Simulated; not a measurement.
# ScTe: how the settings move a relaxation, part 2 of 2

Aim: see which settings change the result for ScTe, by how much, and at what cost.

Reference level DFT, PBEsol, PAW with the program's default frozen-core files, scalar-relativistic; relaxation of cell and atoms.

## Step 4: Changing settings: ecutwfc 250 eV

The COD entry's cell or inner coordinates are ideal or old and differ from later refinements, so a difference from it is no clean test against experiment.

Contents of input.yaml:

```yaml
crystal:
  lattice:
    - [4.122, 0.0, 0.0]
    - [-2.061, 3.5697567144, 0.0]
    - [0.0, 0.0, 6.735]
  atoms:
    - { symbol: Sc, position: [0.0, 0.0, 0.0] }
    - { symbol: Sc, position: [0.0, 0.0, 0.5] }
    - { symbol: Te, position: [0.333333333333, 0.666666666667, 0.25] }
    - { symbol: Te, position: [0.666666666667, 0.333333333333, 0.75] }
kpoints:
  mp_grid: { grid: [10, 10, 6] }
scf:
  occupations: { method: fermi_dirac, width: 0.1 }
hamiltonian:
  xc: pbesol
  pseudopotentials: { kind: paw }
relax:
  f_tol: 0.002
  max_steps: 80
  cell: {}
output:
  forces: true
  stress: true
basis:
  ecutwfc: "250 eV"
```

On the command line:

```bash
> dft run input.yaml --threads 2 --pin off --max-ram 6144MiB --backend cpu --events-out ev --progress --plain --runs-dir out
```

Standard output:

```text
Warning: basis.ecutwfc = 250 eV is below the records' recommended 420 eV, and the density's cutoff is lower with it unless basis.ecutrho_ratio is high enough to keep the records' density cutoff: compare with a run at a higher cutoff
Engine: dft
Pseudopotentials: kind: paw
Pseudopotential: Sc, paw, valence charge 11, recommended cutoff 420 eV (normal), Sc.paw
Pseudopotential: Te, paw, valence charge 16, recommended cutoff 420 eV (normal), Te.paw
Functional definition: PBEsol
  exchange = pbesol_x
  correlation = pbesol_c
Crystal: 4 atoms, lattice volume = 99.102 Å³
Basis set: ecut = 250 eV, 893 PW (Γ), exchange–correlation on 48×48×72 points (8 copies of the dense FFT grid, shifted against one another)
Bands: 33, of which v1, the nominal top of the filled ones, is band 27 counted from 1 (26 counted from 0)
Symmetry: 24 space group operations
Space group: P63/mmc (ITA 194), of the structure as read, at distance tolerance 4.6e-5 Å
k-points: 56 of 600
Non-local potential: Sc, projectors of the file, l = 0: 3, l = 1: 2, l = 2: 3, l = 3: 1
Non-local potential: Te, projectors of the file, l = 0: 2, l = 1: 2, l = 2: 2, l = 3: 2
PAW form: soft (Blöchl's): semilocal exchange-correlation on the pseudo side does not see the compensation charge
PAW frozen core: Sc, regenerated for the run's functional, and the local potential with it (the file was generated under x = pbe(κ = 0.804, μ = 0.2195149727645171), c = pbe(β = 0.06672455060314922))
PAW frozen core: Te, regenerated for the run's functional, and the local potential with it (the file was generated under x = pbe(κ = 0.804, μ = 0.2195149727645171), c = pbe(β = 0.06672455060314922))
PAW one-centre angular grid: Sc, 590 points (default); XC on 64 Gauss nodes
PAW one-centre angular grid: Te, 590 points (default); XC on 64 Gauss nodes
Initial density: superposition of atomic densities (neutral atoms: chi_scale 0, normalization atom), corrected by the library's trained network
Initial wavefunctions: pseudopotential atomic-orbital guess
Functional: x = pbesol(κ = 0.804, μ = 0.12345679012345678), c = pbesol(β = 0.046)
SCF iter   1: F=—  HF=-18028.522470 eV  |F-HF|=—  |Δ(HF+E_count)|=         —  Δρ=1.37e-2  dr2=8.11e-2  ethr=1.77e-3  ⟨swp⟩=5.8  Hψ=7768  notcnv=0
preconditioner: auto → Kerker (q_TF=auto, 2.466 Å⁻¹)  [metal: Δε(μ)=0.013 eV  Ē_g=6.756 eV  σ=0.100 eV  W_gap=0.03  n_scr=22 (ndim 8)  ℏωp=15.8 eV  f_vac=0.000  D(μ)=2.90/eV (n_scr^D=22)]
SCF iter   2: F=—  HF=-18028.448654 eV  |F-HF|=—  |Δ(HF+E_count)|=   7.38e-2  Δρ=5.83e-3  dr2=1.15e-2  ethr=1.50e-4  ⟨swp⟩=2.0  Hψ=4032  notcnv=0
SCF iter   3: F=—  HF=-18028.442852 eV  |F-HF|=—  |Δ(HF+E_count)|=   5.80e-3  Δρ=1.12e-3  dr2=5.04e-4  ethr=2.12e-5  ⟨swp⟩=2.0  Hψ=3562  notcnv=0
SCF iter   4: F=—  HF=-18028.443070 eV  |F-HF|=—  |Δ(HF+E_count)|=   2.17e-4  Δρ=1.39e-4  dr2=2.34e-5  ethr=9.34e-7  ⟨swp⟩=2.0  Hψ=2175  notcnv=0
SCF iter   5: F=—  HF=-18028.443119 eV  |F-HF|=—  |Δ(HF+E_count)|=   4.92e-5  Δρ=6.18e-5  dr2=6.53e-6  ethr=4.34e-8  ⟨swp⟩=2.1  Hψ=2416  notcnv=0
SCF iter   6: F=—  HF=-18028.443120 eV  |F-HF|=—  |Δ(HF+E_count)|=   1.19e-6  Δρ=1.67e-5  dr2=5.70e-7  ethr=1.21e-8  ⟨swp⟩=2.0  Hψ=2284  notcnv=0
SCF iter   7: F=-18028.443120 eV  HF=-18028.443120 eV  |F-HF|=7.02e-10  |Δ(HF+E_count)|=   3.74e-9  Δρ=3.53e-6  dr2=1.34e-8  ethr=1.85e-10  ⟨swp⟩=4.0  Hψ=5444  notcnv=0
SCF 1 converged in 7 iterations: F = -18028.443120 eV  dr2 = 1.34e-8
relax step   1: F+E_penalty+E_count = -18028.44312002 eV  Δ(F+E_penalty+E_count) = +0.000e0 eV  max|allowed force component| = 1.793e-17 eV/Å  Δτ_max = 0.0000 Å  P = +0.352 GPa  Ω = 99.102 Å³  (7 SCF iters, dr2 threshold 1.00e-7 eV, accepted)
Crystal: 4 atoms, lattice volume = 99.861 Å³
Basis set: ecut = 250 eV, 881 PW (Γ), exchange–correlation on 48×48×72 points (8 copies of the dense FFT grid, shifted against one another)
Initial density: handed on by an earlier stage of this run
Initial wavefunctions: those handed on with the density
iter 1 solved again at ethr=1.65e-5 eV; its pass at ethr=3.10e-3 eV (dr2=8.94e-3 eV) is discarded
SCF iter   1: F=—  HF=-18028.263237 eV  |F-HF|=—  |Δ(HF+E_count)|=         —  Δρ=2.42e-3  dr2=8.93e-3  ethr=1.65e-5  ⟨swp⟩=1.2  Hψ=9551  notcnv=0
preconditioner: auto → Kerker (q_TF=auto, 2.463 Å⁻¹)  [metal: Δε(μ)=0.014 eV  Ē_g=6.690 eV  σ=0.100 eV  W_gap=0.04  n_scr=22 (ndim 8)  ℏωp=15.8 eV  f_vac=0.000  D(μ)=3.27/eV (n_scr^D=22)]
SCF iter   2: F=—  HF=-18028.261544 eV  |F-HF|=—  |Δ(HF+E_count)|=   1.69e-3  Δρ=1.50e-3  dr2=3.93e-3  ethr=1.65e-5  ⟨swp⟩=1.2  Hψ=1860  notcnv=0
SCF iter   3: F=—  HF=-18028.260243 eV  |F-HF|=—  |Δ(HF+E_count)|=   1.30e-3  Δρ=2.45e-4  dr2=1.09e-4  ethr=7.27e-6  ⟨swp⟩=2.0  Hψ=2366  notcnv=0
SCF iter   4: F=—  HF=-18028.260244 eV  |F-HF|=—  |Δ(HF+E_count)|=   1.78e-7  Δρ=8.35e-5  dr2=8.19e-6  ethr=2.01e-7  ⟨swp⟩=2.0  Hψ=2219  notcnv=0
iter 5 did not close the SCF: its close was put off for the readings that it lacked (scf_convergence_deferred on its scf_iter line)
SCF iter   5: F=-18028.260244 eV  HF=-18028.260244 eV  |F-HF|=4.25e-8  |Δ(HF+E_count)|=   4.38e-8  Δρ=1.80e-5  dr2=3.80e-7  ethr=1.52e-8  ⟨swp⟩=2.1  Hψ=2375  notcnv=0
SCF iter   6: F=-18028.260244 eV  HF=-18028.260244 eV  |F-HF|=6.22e-9  |Δ(HF+E_count)|=   4.30e-8  Δρ=5.49e-6  dr2=3.52e-8  ethr=7.04e-10  ⟨swp⟩=2.0  Hψ=6683  notcnv=0
SCF 2 converged in 6 iterations: F = -18028.260244 eV  dr2 = 3.52e-8
relax step   2: F+E_penalty+E_count = -18028.26024366 eV  Δ(F+E_penalty+E_count) = +1.829e-1 eV  max|allowed force component| = 4.626e-18 eV/Å  Δτ_max = 0.0000 Å  P = -2.292 GPa  Ω = 99.861 Å³  energy of the carried Pulay correction = -1.427e-1 eV  (6 SCF iters, dr2 threshold 4.00e-7 eV, rejected (line search))
Crystal: 4 atoms, lattice volume = 99.173 Å³
iter 1 solved again at ethr=1.15e-5 eV; its pass at ethr=3.10e-3 eV (dr2=6.19e-3 eV) is discarded
SCF iter   1: F=—  HF=-18028.433541 eV  |F-HF|=—  |Δ(HF+E_count)|=         —  Δρ=2.01e-3  dr2=6.20e-3  ethr=1.15e-5  ⟨swp⟩=1.3  Hψ=9210  notcnv=0
preconditioner: auto → Kerker (q_TF=auto, 2.465 Å⁻¹)  [metal: Δε(μ)=0.013 eV  Ē_g=6.700 eV  σ=0.100 eV  W_gap=0.03  n_scr=22 (ndim 8)  ℏωp=15.8 eV  f_vac=0.000  D(μ)=2.97/eV (n_scr^D=22)]
SCF iter   2: F=—  HF=-18028.432344 eV  |F-HF|=—  |Δ(HF+E_count)|=   1.20e-3  Δρ=1.23e-3  dr2=2.65e-3  ethr=1.15e-5  ⟨swp⟩=1.2  Hψ=1865  notcnv=0
SCF iter   3: F=—  HF=-18028.431473 eV  |F-HF|=—  |Δ(HF+E_count)|=   8.71e-4  Δρ=2.09e-4  dr2=8.12e-5  ethr=4.92e-6  ⟨swp⟩=2.0  Hψ=2362  notcnv=0
SCF iter   4: F=—  HF=-18028.431499 eV  |F-HF|=—  |Δ(HF+E_count)|=   2.56e-5  Δρ=6.84e-5  dr2=5.91e-6  ethr=1.50e-7  ⟨swp⟩=2.0  Hψ=2239  notcnv=0
SCF iter   5: F=—  HF=-18028.431500 eV  |F-HF|=—  |Δ(HF+E_count)|=   1.08e-6  Δρ=1.47e-5  dr2=2.60e-7  ethr=1.09e-8  ⟨swp⟩=2.0  Hψ=2356  notcnv=0
SCF iter   6: F=—  HF=-18028.431499 eV  |F-HF|=—  |Δ(HF+E_count)|=   1.01e-6  Δρ=4.22e-6  dr2=2.22e-8  ethr=4.81e-10  ⟨swp⟩=2.0  Hψ=3278  notcnv=0
SCF iter   7: F=—  HF=-18028.431499 eV  |F-HF|=—  |Δ(HF+E_count)|=   4.91e-9  Δρ=1.21e-6  dr2=1.75e-9  ethr=4.10e-11  ⟨swp⟩=3.0  Hψ=3633  notcnv=0
SCF iter   8: F=—  HF=-18028.431499 eV  |F-HF|=—  |Δ(HF+E_count)|=  2.47e-10  Δρ=3.34e-7  dr2=1.94e-10  ethr=3.25e-12  ⟨swp⟩=2.0  Hψ=2351  notcnv=0
SCF iter   9: F=-18028.431499 eV  HF=-18028.431499 eV  |F-HF|=0.00e0  |Δ(HF+E_count)|=  2.18e-11  Δρ=1.02e-7  dr2=1.58e-11  ethr=1.00e-12  ⟨swp⟩=4.0  Hψ=5546  notcnv=0
SCF 3 converged in 9 iterations: F = -18028.431499 eV  dr2 = 1.58e-11
relax step   3: F+E_penalty+E_count = -18028.43149909 eV  Δ(F+E_penalty+E_count) = +1.162e-2 eV  max|allowed force component| = 3.412e-17 eV/Å  Δτ_max = 0.0000 Å  P = +0.093 GPa  Ω = 99.173 Å³  energy of the carried Pulay correction = -1.394e-2 eV  (9 SCF iters, accepted)
[... from here on, the SCF cycles and remarks between the steps are left out ...]
relax step   4: F+E_penalty+E_count = -18028.42027188 eV  Δ(F+E_penalty+E_count) = +1.123e-2 eV  max|allowed force component| = 2.486e-17 eV/Å  Δτ_max = 0.0000 Å  P = -0.067 GPa  Ω = 99.235 Å³  energy of the carried Pulay correction = -2.517e-2 eV  (6 SCF iters, dr2 threshold 2.66e-8 eV, accepted)
relax step   5: F+E_penalty+E_count = -18028.42499643 eV  Δ(F+E_penalty+E_count) = -4.725e-3 eV  max|allowed force component| = 1.850e-17 eV/Å  Δτ_max = 0.0000 Å  P = +0.000 GPa  Ω = 99.209 Å³  energy of the carried Pulay correction = -2.045e-2 eV  (6 SCF iters, dr2 threshold 1.22e-8 eV, accepted)
relax step   6: F+E_penalty+E_count = -18028.45164497 eV  Δ(F+E_penalty+E_count) = -2.665e-2 eV  max|allowed force component| = 2.544e-17 eV/Å  Δτ_max = 0.0000 Å  P = +0.185 GPa  Ω = 99.209 Å³  stress off target by 1.10e0 GPa  SCF on the basis re-selected at this cell (its energy is not comparable with the rows above)  (6 SCF iters)
relax step  42: F+E_penalty+E_count = -18028.46556018 eV  Δ(F+E_penalty+E_count) = +3.434e-4 eV  max|allowed force component| = 4.106e-17 eV/Å  Δτ_max = 0.0000 Å  P = -0.014 GPa  Ω = 98.959 Å³  stress off target by 5.49e-2 GPa  SCF on the basis re-selected at this cell (its energy is not comparable with the rows above)  (8 SCF iters)
relax step  43: F+E_penalty+E_count = -18028.46701869 eV  Δ(F+E_penalty+E_count) = -1.459e-3 eV  max|allowed force component| = 2.197e-17 eV/Å  Δτ_max = 0.0000 Å  P = +0.003 GPa  Ω = 98.951 Å³  energy of the carried Pulay correction = +1.449e-3 eV  (6 SCF iters, dr2 threshold 7.54e-9 eV, accepted)
relax step  44: F+E_penalty+E_count = -18028.46103482 eV  Δ(F+E_penalty+E_count) = +5.984e-3 eV  max|allowed force component| = 2.197e-17 eV/Å  Δτ_max = 0.0000 Å  P = -0.005 GPa  Ω = 98.951 Å³  stress off target by 5.31e-2 GPa  SCF on the basis re-selected at this cell (its energy is not comparable with the rows above)  (9 SCF iters)
relax step  45: F+E_penalty+E_count = -18028.46208047 eV  Δ(F+E_penalty+E_count) = -1.046e-3 eV  max|allowed force component| = 8.674e-18 eV/Å  Δτ_max = 0.0000 Å  P = +0.004 GPa  Ω = 98.945 Å³  energy of the carried Pulay correction = +1.039e-3 eV  (6 SCF iters, dr2 threshold 7.04e-9 eV, accepted)
iter 1 solved again at ethr=6.81e-10 eV; its pass at ethr=3.10e-3 eV (dr2=3.68e-7 eV) is discarded
SCF iter   1: F=—  HF=-18028.459981 eV  |F-HF|=—  |Δ(HF+E_count)|=         —  Δρ=1.31e-5  dr2=5.98e-8  ethr=6.81e-10  ⟨swp⟩=4.6  Hψ=13732  notcnv=0
SCF iter   2: F=—  HF=-18028.460005 eV  |F-HF|=—  |Δ(HF+E_count)|=   2.38e-5  Δρ=6.46e-6  dr2=1.26e-8  ethr=1.11e-10  ⟨swp⟩=2.1  Hψ=3374  notcnv=0
SCF iter   3: F=—  HF=-18028.460005 eV  |F-HF|=—  |Δ(HF+E_count)|=  8.73e-11  Δρ=1.23e-6  dr2=5.89e-10  ethr=2.34e-11  ⟨swp⟩=2.0  Hψ=3260  notcnv=0
iter 4 did not close the SCF: its close was put off for the readings that it lacked (scf_convergence_deferred on its scf_iter line)
SCF iter   4: F=-18028.460005 eV  HF=-18028.460005 eV  |F-HF|=3.64e-12  |Δ(HF+E_count)|=  1.02e-10  Δρ=1.37e-7  dr2=1.66e-11  ethr=1.09e-12  ⟨swp⟩=2.0  Hψ=2284  notcnv=0
iter 5 did not close the SCF: its close was put off for the readings that it lacked (scf_convergence_deferred on its scf_iter line)
SCF iter   5: F=-18028.460005 eV  HF=-18028.460005 eV  |F-HF|=7.28e-12  |Δ(HF+E_count)|=    0.00e0  Δρ=4.67e-8  dr2=3.05e-12  ethr=1.00e-12  ⟨swp⟩=1.0  Hψ=1848  notcnv=0
iter 6 did not close the SCF: its close was put off for the readings that it lacked (scf_convergence_deferred on its scf_iter line)
SCF iter   6: F=-18028.460005 eV  HF=-18028.460005 eV  |F-HF|=3.64e-12  |Δ(HF+E_count)|=    0.00e0  Δρ=1.14e-8  dr2=2.26e-13  ethr=1.00e-12  ⟨swp⟩=1.0  Hψ=1848  notcnv=0
iter 7 did not close the SCF: its close was put off for the readings that it lacked (scf_convergence_deferred on its scf_iter line)
SCF iter   7: F=-18028.460005 eV  HF=-18028.460005 eV  |F-HF|=0.00e0  |Δ(HF+E_count)|=    0.00e0  Δρ=2.57e-9  dr2=1.10e-14  ethr=1.00e-12  ⟨swp⟩=1.0  Hψ=1848  notcnv=0
SCF iter   8: F=-18028.460005 eV  HF=-18028.460005 eV  |F-HF|=0.00e0  |Δ(HF+E_count)|=    0.00e0  Δρ=7.79e-10  dr2=5.79e-16  ethr=1.00e-12  ⟨swp⟩=1.0  Hψ=3920  notcnv=0
SCF 46 converged in 8 iterations: F = -18028.460005 eV  dr2 = 5.79e-16
relax step  46: F+E_penalty+E_count = -18028.46000508 eV  Δ(F+E_penalty+E_count) = +2.075e-3 eV  max|allowed force component| = 7.517e-18 eV/Å  Δτ_max = 0.0000 Å  P = -0.003 GPa  Ω = 98.945 Å³  stress off target by 4.84e-2 GPa  SCF on the basis re-selected at this cell (its energy is not comparable with the rows above)  (8 SCF iters)
basis re-selected at this cell: Δ(F+E_penalty+E_count) = +2.075e-3 eV, ΔP = -0.008 GPa vs the last step (what re-selecting the basis moved, of the pressure what is left beyond the Pulay correction that the steps carried, after the strain that the cell walked since its last selection, with what the two solves' SCF thresholds leave and, on support functions, any second-order correction that the steps lacked; it is no measure of the basis error at this ecutwfc). This SCF's stress stands 4.84e-2 GPa from its target on what of the cell is left free (relax.cell.stress_tol is 5.00e-2 GPa) and its largest allowed force component is 7.52e-18 eV/Å (relax.f_tol is 2.00e-3 eV/Å): within both
SCF converged after 8 iterations
Free energy (F): -18028.460005 eV
Harris-Foulkes:  -18028.460005 eV  (|F-HF|=0.00e0)
Internal energy: -18028.354025 eV  (E = F + TS)
E sigma→0 (E₀):  -18028.407015 eV
Entropy (-TS):   -0.105980 eV (-26.495 meV/atom)
Fermi energy:    11.979120 eV
--- Per-component energies (eV) ---
  E_band       = -756.607563
  E_kinetic    = 903.192873
  E_local      = -3827.683637  (includes V_loc(G=0)·N_el)
  E_nonlocal   = -450.196729
  E_hartree    = 2047.239594
  E_xc         = -459.473904
  E_vxc        = -473.426735  (∫ρ·V_xc dr)
  E_paw        = -11036.194770  (= ΣΔE_a)
  E_vpaw       = -1002.964455  (= ΣTr[D̂ρ^β])
  E_aug_tail   = -0.008069  (compensation charges beyond the density's cutoff)
  E_ewald      = -5206.237065
  E_core_change = 1.007680  (= ΣΔE_core)
  E_smearing   = -0.105980  (= −TS)
  E_closure    = 0.000000  (closes the sum)
  Σ components = -18028.460005   (vs F -18028.460005, Δ=0.00e0)
--- Forces (eV/Å), atoms counted from 1 ---
  atom   1  Sc     0.00000000     0.00000000     0.00000000
  atom   2  Sc     0.00000000    -0.00000000     0.00000000
  atom   3  Te     0.00000000     0.00000000     0.00000000
  atom   4  Te    -0.00000000    -0.00000000     0.00000000
  max |Σ_I F_I| component: 6.94e-18 eV/Å
--- Stress (GPa, compression-positive) ---
       -0.029339      -0.000000       0.000000
        0.000000      -0.029339       0.000000
        0.000000       0.000000       0.048356
  P = ⅓ Tr σ = -0.0034 GPa (-0.034 kbar)
--- Relaxed structure (26 steps of the walk, 25 accepted, 20 SCFs on fresh bases) ---
  F+E_penalty+E_count = -18028.46000508 eV   max|allowed force component| = 7.517e-18 eV/Å   (the final SCF, on the basis selected at the relaxed cell)
  cell:  # Å, volume = 98.9455 Å³
    - [4.054902180781938, -2.019269480334254e-34, 0.0]
    - [-2.027451090390969, 3.511648298418079, 0.0]
    - [0.0, 0.0, 6.9487145257874445]
  atoms:
    - { symbol: Sc, position: [-2.064471028020371e-34, -5.549677390042979e-35, 2.327135562132714e-37] }
    - { symbol: Sc, position: [-2.052514385822133e-34, -5.240581434141852e-35, 0.5] }
    - { symbol: Te, position: [0.3333333333333334, 0.6666666666666669, 0.25] }
    - { symbol: Te, position: [0.6666666666666667, 0.3333333333333334, 0.7500000000000001] }
```

Run time: 82 s. Hardware: 2 threads of Arm Neoverse V2, shared host; peak memory 0.39 GiB.

Changing the cutoff moves the energy by +569.3 meV/atom, and the final volume goes from 98.28 to 98.95 Å³. The lower cutoff gives the higher energy: the smaller basis describes the state less well. The log warns that the cutoff is under what these potentials recommend, so the shift is basis error. Cost: 290 SCF cycles against 47, 82 s against 25 s. These settings are too coarse to quote as the system's properties.

## Step 5: Comparison

This closing draws on all 2 parts.

| run | ending | energy change | pressure (GPa) | gap (eV) | force (eV/Å) | cycles | time |
| --- | --- | --- | --- | --- | --- | --- | --- |
| reference | converged | 0 | 0.0 | 0.00 | 0.00 | 47 | 25 s |
| 1: occupations.method tetrahedron_uncorrected, eigensolver.kind davidson, preconditioner resta, width left out | converged | +6.6 meV/atom (σ→0) | 0.0 | 0.00 | 0.00 | 30 | 30 s |
| 2: ecutwfc 250 eV | converged | +569.3 meV/atom | 0.0 | 0.00 | 0.00 | 290 | 82 s |

What this shows: Run 2 ran under the cutoff that the potentials recommend, as the log warns, so basis error is mixed into its values. Of the variants the dearest is «ecutwfc 250 eV» (82 s), the cheapest «occupations.method tetrahedron_uncorrected, eigensolver.kind davidson, preconditioner resta, width left out» (30 s), on a shared host.
